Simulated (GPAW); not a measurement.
# Pt (Fm-3m) in GPAW: equation of state with r2SCAN

Aim: the equation of state of Pt with r2SCAN.

Everything below comes from runs of GPAW 26.7.0. Logs are shortened: lines on timing, memory, paths and dates and some standing lists are left out, and cuts for length are marked. The log counts tension as positive stress, the text compression.

### 1 The crystal as given

The structure is cubic, space group Fm-3m (No. 225). Conventional cell: a = 3.922 Å, b = 3.922 Å, c = 3.922 Å, α = 90.00°, β = 90.00°, γ = 90.00°. Around Pt (site symmetry m-3m) lie 12 Pt at 2.77 Å.

### 2 Equation of state, r2SCAN

run.py reads:

```python
from ase import Atoms
from ase.eos import EquationOfState
from ase.io import Trajectory
from ase.units import GPa
from gpaw import GPAW, PW

atoms = Atoms(['Pt'],
              cell=[[0.0, 1.9609, 1.9609],
                    [1.9609, 0.0, 1.9609],
                    [1.9609, 1.9609, 0.0]],
              scaled_positions=[[0.0, 0.0, 0.0]],
              pbc=True)

traj = Trajectory('eos.traj', 'w')
volumes, energies = [], []
for x in [0.94, 0.96, 0.98, 1.0, 1.02, 1.04, 1.06]:
    a = atoms.copy()
    a.set_cell(atoms.cell * x**(1 / 3), scale_atoms=True)
    calc = GPAW(mode=PW(600),
                xc='MGGA_X_R2SCAN+MGGA_C_R2SCAN',
                kpts={'size': (12, 12, 12), 'gamma': True},
                occupations={'name': 'fermi-dirac', 'width': 0.05},
                nbands=17,
                convergence={'density': 1e-05, 'energy': 1e-05},
                maxiter=150,
                txt=f'eos-{x:.2f}.txt')
    a.calc = calc
    energies.append(a.get_potential_energy(force_consistent=True))
    volumes.append(a.get_volume())
    p = -a.get_stress()[:3].mean() / GPa
    calc.write(f'eos-{x:.2f}.gpw')
    traj.write(a)
    print(f'{x:.2f} {volumes[-1]:10.4f} A^3 {energies[-1]:14.6f} eV {p:9.3f} GPa', flush=True)

v0, e0, B = EquationOfState(volumes, energies, eos='birchmurnaghan').fit()
print(f'V0 = {v0:.4f} A^3, E0 = {e0:.6f} eV, B0 = {B / GPa:.2f} GPa')
```

Potentials or basis: GPAW PAW data sets (gpaw-data 1.2.1), pw.

Launch:

```
$ OMP_NUM_THREADS=1 python run.py
```

What it wrote:

```text
__  _  _
 | _ |_)|_||  |
 |__||  | ||/\| - 26.7.0

Input parameters:
  mode=PW(ecut=600.0),
  convergence={'density': 1e-05, 'energy': 1e-05},
  kpts=MonkhorstPack(size=(12, 12, 12), gamma=True),
  maxiter=150,
  nbands=17,
  occupations=Occupations(name='fermi-dirac', width=0.05),
  xc=XC(name='MGGA_X_R2SCAN+MGGA_C_R2SCAN')

Diagonalizing LCAO Hamiltonian
Converting LCAO to pw mode

       Pt

Atoms  # Å, Bohr magnetons
|   | symbol |        x |        y |        z |    initial magnetic moments |
|---|--------|----------|----------|----------|-----------------------------|
| 0 |     Pt | 0.000000 | 0.000000 | 0.000000 | ( 0.0000,  0.0000,  0.0000) |

Unit cell  # Å
| periodic |        x |        y |        z |  lengths |    angles |
|----------|----------|----------|----------|----------|-----------|
|      yes | 0.000000 | 1.920870 | 1.920870 | 2.716521 | 60.000000 |
|      yes | 1.920870 | 0.000000 | 1.920870 | 2.716521 | 60.000000 |
|      yes | 1.920870 | 1.920870 | 0.000000 | 2.716521 | 60.000000 |

Number of symmetries: 48
Symmetry operations  # r_c * U_cc + t_c -> r_c
|    | kind |            matrix            |
|----|------|------------------------------|
|  0 |  σ   |  1, 0, 0,  1, 0,-1,  1,-1, 0 |
|  1 |  C2  |  1, 0, 0,  1,-1, 0,  1, 0,-1 |
|  2 |  E   |  1, 0, 0,  0, 1, 0,  0, 0, 1 |
|  3 |  σ   |  1, 0, 0,  0, 0, 1,  0, 1, 0 |
|  4 |  C4  |  1, 0,-1,  1, 0, 0,  1,-1, 0 |
|  5 |  S6  |  1, 0,-1,  1,-1, 0,  1, 0, 0 |
|  6 |  σ   |  1, 0,-1,  0, 1,-1,  0, 0,-1 |
|  7 |  C3  |  1, 0,-1,  0, 0,-1,  0, 1,-1 |
|  8 |  S6  |  1,-1, 0,  1, 0, 0,  1, 0,-1 |
|  9 |  C4  |  1,-1, 0,  1, 0,-1,  1, 0, 0 |
| 10 |  C3  |  1,-1, 0,  0,-1, 1,  0,-1, 0 |
| 11 |  σ   |  1,-1, 0,  0,-1, 0,  0,-1, 1 |
| 12 |  σ   |  0, 1, 0,  1, 0, 0,  0, 0, 1 |
| 13 |  C4  |  0, 1, 0,  0, 1,-1, -1, 1, 0 |
| 14 |  C3  |  0, 1, 0,  0, 0, 1,  1, 0, 0 |
| 15 |  S6  |  0, 1, 0, -1, 1, 0,  0, 1,-1 |
| 16 |  C2  |  0, 1,-1,  1, 0,-1,  0, 0,-1 |
| 17 |  σ   |  0, 1,-1,  0, 1, 0, -1, 1, 0 |
| 18 |  S4  |  0, 1,-1,  0, 0,-1,  1, 0,-1 |
| 19 |  C4  |  0, 1,-1, -1, 1, 0,  0, 1, 0 |
| 20 |  C3  |  0, 0, 1,  1, 0, 0,  0, 1, 0 |
| 21 |  σ   |  0, 0, 1,  0, 1, 0,  1, 0, 0 |
| 22 |  S6  |  0, 0, 1,  0,-1, 1, -1, 0, 1 |
| 23 |  C4  |  0, 0, 1, -1, 0, 1,  0,-1, 1 |
| 24 |  S4  |  0, 0,-1,  1, 0,-1,  0, 1,-1 |
| 25 |  C3  |  0, 0,-1,  0, 1,-1,  1, 0,-1 |
| 26 |  C2  |  0, 0,-1,  0,-1, 0, -1, 0, 0 |
| 27 |  S6  |  0, 0,-1, -1, 0, 0,  0,-1, 0 |
| 28 |  S4  |  0,-1, 1,  1,-1, 0,  0,-1, 0 |
| 29 |  C4  |  0,-1, 1,  0, 0, 1, -1, 0, 1 |
| 30 |  C2  |  0,-1, 1,  0,-1, 0,  1,-1, 0 |
| 31 |  σ   |  0,-1, 1, -1, 0, 1,  0, 0, 1 |
| 32 |  C3  |  0,-1, 0,  1,-1, 0,  0,-1, 1 |
| 33 |  S6  |  0,-1, 0,  0, 0,-1, -1, 0, 0 |
| 34 |  S4  |  0,-1, 0,  0,-1, 1,  1,-1, 0 |
| 35 |  C2  |  0,-1, 0, -1, 0, 0,  0, 0,-1 |
| 36 |  C2  | -1, 1, 0,  0, 1, 0,  0, 1,-1 |
| 37 |  S6  | -1, 1, 0,  0, 1,-1,  0, 1, 0 |
| 38 |  S4  | -1, 1, 0, -1, 0, 1, -1, 0, 0 |
| 39 |  C3  | -1, 1, 0, -1, 0, 0, -1, 0, 1 |
| 40 |  S6  | -1, 0, 1,  0, 0, 1,  0,-1, 1 |
| 41 |  C2  | -1, 0, 1,  0,-1, 1,  0, 0, 1 |
| 42 |  C3  | -1, 0, 1, -1, 1, 0, -1, 0, 0 |
| 43 |  S4  | -1, 0, 1, -1, 0, 0, -1, 1, 0 |
| 44 |  C2  | -1, 0, 0,  0, 0,-1,  0,-1, 0 |
| 45 |  i   | -1, 0, 0,  0,-1, 0,  0, 0,-1 |
| 46 |  σ   | -1, 0, 0, -1, 1, 0, -1, 0, 1 |
| 47 |  C2  | -1, 0, 0, -1, 0, 1, -1, 1, 0 |

BZ-sampling:
  Number of BZ points: 1728
  Number of IBZ points: 72

  Monkhorst-Pack size: [12, 12, 12]
  Monkhorst-Pack shift: [0.041666666666666664, 0.041666666666666664, 0.041666666666666664]

K-points  # in reciprocal-cell coordinates
|     |                                coordinates |     weight |
|-----|--------------------------------------------|------------|
|   0 | ( -0.00000000,  -0.00000000,  -0.00000000) | 0.00057870 |
|   1 | (  0.08333333,   0.08333333,  -0.00000000) | 0.00347222 |
|   2 | (  0.08333333,   0.08333333,   0.08333333) | 0.00462963 |
|   3 | (  0.16666667,   0.08333333,   0.08333333) | 0.00694444 |
|   4 | (  0.16666667,   0.16666667,  -0.00000000) | 0.00347222 |
|   5 | (  0.16666667,   0.16666667,   0.08333333) | 0.01388889 |
|   6 | (  0.16666667,   0.16666667,   0.16666667) | 0.00462963 |
|   7 | (  0.25000000,   0.16666667,   0.08333333) | 0.01388889 |
|   8 | (  0.25000000,   0.16666667,   0.16666667) | 0.01388889 |
|   9 | (  0.25000000,   0.25000000,  -0.00000000) | 0.00347222 |
| ... |                                            |            |
|  71 | (  0.50000000,   0.50000000,   0.50000000) | 0.00231481 |

Plane wave coefficients: 495
Cutoff: 600.0 eV

Spin-components: 1 (collinear spins)
Bands:           17
Projectors:      6
Spin-degeneracy: 2
Datatype:        complex128

Parallelization:
  kpt:    1
  domain: 1
  band:   1

Density:
  Valence electrons: 16.0
  Components: 1
  Grid points: [16 16 16]
  Charge: 0.0  # |e|

Potential:
  Grid points: [16 16 16]

species:
  Pt:
    name:    Platinum
    Z:       78.0
    valence: 16
    core:    62
    charge:  0.0  # [|e|]
    compensation charges:
      type: gauss
      rc: 0.41  # [Å]
      lmax: 2
    cutoffs:
      filter: 2.26  # [Å]
      core: 2.26  # [Å]
    projectors
    | kind |    occ | energy [eV] | rcut [Å] |
    |------|--------|-------------|----------|
    |   6s |  1.000 |      -5.628 |    1.307 |
    |   5p |  6.000 |     -56.051 |    1.371 |
    |   6p |  0.000 |      -0.845 |    1.371 |
    |   5d |  9.000 |      -6.153 |    1.307 |
    |    s |        |      21.583 |    1.307 |
    |    d |        |      21.058 |    1.307 |

    Using partial waves for Pt as LCAO basis

Reference energy: -500375.362767  # eV

eigensolver:
  PPCG
  Converge bands: occupied
  niter=2

density mixing:
  MSR1-Mixer
  Pratt-step length: 0.05
  Maximum mixing coefficient: 0.75
  Old densities: 10
  SVD Regularization: 0.005
  Good broyden scale: 1.0
  Trust region scale: 1.0
  Backstep threshold: 4.0
  History deletion threshold: 6.0
  Fourier metric: weight=20.0, sigma=0.015

occupation numbers:
  Fermi-Dirac:
    width: 0.0500  # eV

poisson solver:
  ecut: 4800.0  # eV

xc functional:
  name: MGGA_X_R2SCAN+MGGA_C_R2SCAN with 2 nearest neighbor stencil

convergence criteria:
- Maximum integral of absolute [dens]ity change: 1e-05 electrons / valence electron
- Maximum [total energy] change in last 3 cyles: 1e-05 eV / valence electron
- Maximum integral of absolute [eigenst]ate change: 4e-08 eV^2 / valence electron
maximum number of iterations: 150

SCF iterations
|iter     | |      energy | eigst |  dens |
|---------|-|-------------|-------|-------|
|iter:   1| |  -25.317926 | +0.13 |       |
|iter:   2| |  -22.039849 | -1.60 | -1.24 |
|iter:   3| |  -21.945465 | -2.94 | -1.37 |
|iter:   4| |  -21.883411 | -2.72 | -1.56 |
|iter:   5| |  -21.881726 | -3.23 | -2.05 |
|iter:   6| |  -21.882591 | -3.83 | -2.54 |
|iter:   7| |  -21.882890 | -4.34 | -2.90 |
|iter:   8| |  -21.882876 | -6.75 | -3.56 |
|iter:   9| |  -21.882875c| -7.63c| -4.29 |
|iter:  10| |  -21.882875c| -8.55c| -4.81 |
|iter:  11| |  -21.882875c| -8.58c| -5.32c|

Converged in 11 steps
Energy contributions relative to reference atoms: (reference = -500375.362767)

Energy contributions:
  Kinetic:          12.709716
  Coulomb:         -12.189182
  Zero:             -0.578636
  External:          0.000000
  Xc:              -21.817894
  Entropy:          -0.013760
  Spinorbit:         0.000000
  ----------------------------
  Free energy:     -21.889755
  Extrapolated:    -21.882875

dipole moment: (-13.072162, -13.072162, -13.072162)  # |e|*Ang

Fermi level: 13.146
Eigenvalues  # (at kpt = [-0.000, -0.000, -0.000])
| band index |      eig [eV] | occ [0-2] |
|------------|---------------|-----------|
|          0 |       -41.042 |     2.000 |
|          1 |       -41.042 |     2.000 |
|          2 |       -41.042 |     2.000 |
|          3 |         2.066 |     2.000 |
|          4 |         8.836 |     2.000 |
|          5 |         8.836 |     2.000 |
|          6 |         8.836 |     2.000 |
|          7 |        11.211 |     2.000 |
|          8 |        11.211 |     2.000 |
|          9 |        29.038 |     0.000 |
|         10 |        34.671 |     0.000 |
|         11 |        34.671 |     0.000 |
|         12 |        34.671 |     0.000 |
|         13 |        39.974 |     0.000 |
|         14 |        47.790 |     0.000 |
|         15 |        47.790 |     0.000 |
|         16 |        47.790 |     0.000 |

No gap
No difference between direct/indirect transitions

Stress tensor  # eV/Ang^3
|         x |         y |         z |
|-----------|-----------|-----------|
| -0.172786 | -0.000000 | -0.000000 |
| -0.000000 | -0.172786 |  0.000000 |
| -0.000000 |  0.000000 | -0.172786 |

# Writing to eos-0.94.gpw (mode='')
```

Run time: 3.1 min. Hardware: 1 thread of Arm Neoverse V2, shared host; peak memory 0.73 GiB.

What came out:

```yaml
Equilibrium_volume: "15.42 Å³/atom (rough: see the caveat)"
Bulk_modulus: 264 GPa (rough)
```

Energy against volume, from the lowest point:
| volume (Å³/atom) | energy (meV/atom) |
| --- | --- |
| 14.175 | 98.66 |
| 14.477 | 54.15 |
| 14.778 | 23.92 |
| 15.080 | 6.36 |
| 15.381 | 0.00 |
| 15.683 | 3.52 |
| 15.985 | 15.70 |

Caveat: the PAW data sets were made with another functional, which shifts forces and pressure a little. The run has no spin-orbit coupling, so splittings on Pt are missing.

### 3 For comparison

An earlier run on the cell as given: functional PBEsol; potentials or basis PAW data sets generated in the run's folder for this functional; cutoff 600 eV; basis pw; k mesh 12 × 12 × 12; occupations fermi-dirac, width 0.05 eV; no spin polarisation.

* Pressure: -0.9 GPa
* Band gap on the k mesh: none (metal or under the smearing width)
